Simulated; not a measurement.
Runs of the program on SiOs. The structure is cubic, space group Pm-3m (No. 221). The conventional cell has a = 2.938 Å, b = 2.938 Å, c = 2.938 Å, α = 90.00°, β = 90.00°, γ = 90.00°. Os (site symmetry m-3m) has 8 Si at 2.54 Å as nearest neighbours. Around Si (site symmetry m-3m) lie 8 Os at 2.54 Å. The cell comes from a database or a generator and needn't be the stable form of this composition.

```tsv
level	pressure (GPa)	relaxed volume (Å³/atom)
BLYP	0.0	(b)
LDA	0.0	(a)
PBE	0.0	12.95
revPBE	0.0	13.06
PBEsol	0.0	12.64
```

Alike in all rows: task relaxation of cell and atoms; potentials or basis all-electron LAPW, scalar-relativistic; no spin polarisation; cell relaxed; k mesh 9 × 9 × 9; smearing fermi-dirac 0.05 eV; basis error allowed 0.001 eV/atom.

Estimate the missing entries.

(a) 12.44; (b) 13.55.

Run times: 5 timed runs behind this (inputs of 2 atoms) took 8.2 to 11 s of wall time each (median 10 s), on one thread of AMD EPYC 9B45 (Zen 5). The hosts were shared, and the program was a development build.
